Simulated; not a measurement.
**Hg3AsS4Cl: a single-point run**

Aim: the field gradients at the nuclei of Hg3AsS4Cl, from a sound single-point run.

Program: an electronic-structure code. Level of theory: Kohn-Sham DFT, with the functional, basis and potentials that each input names (as first typed). These are calculated values, not measurements.

## Step 1: Starting point

It takes space group P6_3mc (No. 186, hexagonal). The conventional cell has a = 7.431 Å, b = 7.431 Å, c = 9.003 Å, α = 90.00°, β = 90.00°, γ = 120.00°. Hg (site symmetry m) is surrounded by 3 S at 2.44 to 2.51 Å and 2 Cl at 2.95 to 3.28 Å. As (site symmetry 3m) is surrounded by 3 S at 2.27 Å. S (site symmetry m) is surrounded by 1 As at 2.27 Å and 2 Hg at 2.51 Å. S (site symmetry 3m) has 3 Hg at 2.44 Å as nearest neighbours. Cl (site symmetry 3m) is surrounded by 6 Hg at 2.95 to 3.28 Å.

As a file:

```cif
data_structure
_symmetry_space_group_name_H-M 'P6_3mc'
_symmetry_Int_Tables_number 186
_cell_length_a 7.4310
_cell_length_b 7.4310
_cell_length_c 9.0030
_cell_angle_alpha 90.000
_cell_angle_beta 90.000
_cell_angle_gamma 120.000
_cell_volume 430.54
loop_
_atom_site_label
_atom_site_type_symbol
_atom_site_symmetry_multiplicity
_atom_site_Wyckoff_symbol
_atom_site_fract_x
_atom_site_fract_y
_atom_site_fract_z
_atom_site_occupancy
Hg1 Hg 6 c 0.49590 0.99179 0.24730 1
As1 As 2 a 0.00000 0.00000 0.22460 1
S1 S 6 c 0.29720 0.14860 0.36140 1
S2 S 2 b 0.33333 0.66667 0.10860 1
Cl1 Cl 2 b 0.66667 0.33333 0.02800 1
```

## Step 2: Input and run

input.yaml

```yaml
crystal:
  lattice:
    - [7.431, 0.0, 0.0]
    - [-3.7155, 6.4354347755, 0.0]
    - [0.0, 0.0, 9.003]
  atoms:
    - { symbol: Hg, position: [0.495895, 0.99179, 0.2473] }
    - { symbol: Hg, position: [0.504105, 0.495895, 0.7473] }
    - { symbol: Hg, position: [0.00821, 0.504105, 0.2473] }
    - { symbol: Hg, position: [0.504105, 0.00821, 0.7473] }
    - { symbol: Hg, position: [0.495895, 0.504105, 0.2473] }
    - { symbol: Hg, position: [0.99179, 0.495895, 0.7473] }
    - { symbol: As, position: [0.0, 0.0, 0.2246] }
    - { symbol: As, position: [0.0, 0.0, 0.7246] }
    - { symbol: S, position: [0.2972, 0.1486, 0.3614] }
    - { symbol: S, position: [0.1486, 0.2972, 0.8614] }
    - { symbol: S, position: [0.8514, 0.1486, 0.3614] }
    - { symbol: S, position: [0.7028, 0.8514, 0.8614] }
    - { symbol: S, position: [0.8514, 0.7028, 0.3614] }
    - { symbol: S, position: [0.1486, 0.8514, 0.8614] }
    - { symbol: S, position: [0.3333333333, 0.6666666667, 0.1086] }
    - { symbol: S, position: [0.6666666667, 0.3333333333, 0.6086] }
    - { symbol: Cl, position: [0.6666666667, 0.3333333333, 0.028] }
    - { symbol: Cl, position: [0.3333333333, 0.6666666667, 0.528] }
kpoints:
  mp_grid: { grid: [5, 5, 3] }
scf:
  occupations: { method: fermi_dirac, width: 0.02 }
  max_iter: 75
hamiltonian:
  xc: pbe
  pseudopotentials: { kind: paw }
  hubbard: { sites: [{ species: Hg, l: p, u_eff: 20.0 }] }
output:
  forces: true
  stress: true
  populations: true
  efg:
    quadrupole_moments_barn: { Hg: 0.387, As: 0.311, S: -0.0694, Cl: -0.08112 }
    contact_densities: true
```

Command:

```bash
dft run input.yaml --threads 1 --pin off --max-ram 3072MiB --backend cpu --events-out ev --progress --plain --runs-dir out
```

Q: Will this input give a usable result? If not, why, and what should change?

This run ends as converged, with warnings (gradients without spin orbit). It gives a pressure of 16 GPa, which is large; a structure far from rest gives such values too, whatever the setting.

Look at the input: hamiltonian.hubbard.sites is [{species: Hg, l: p, u_eff: 20.0}]. The Hubbard parameter is far from any physical value.

The test: delete hamiltonian.hubbard.sites.

Of two timed runs behind this (inputs of 18 atoms), the shorter needed 56 s of wall time and the longer 72 s, on one thread of AMD EPYC 7R13 (Zen 3). The hosts were shared, and the program was a development build.
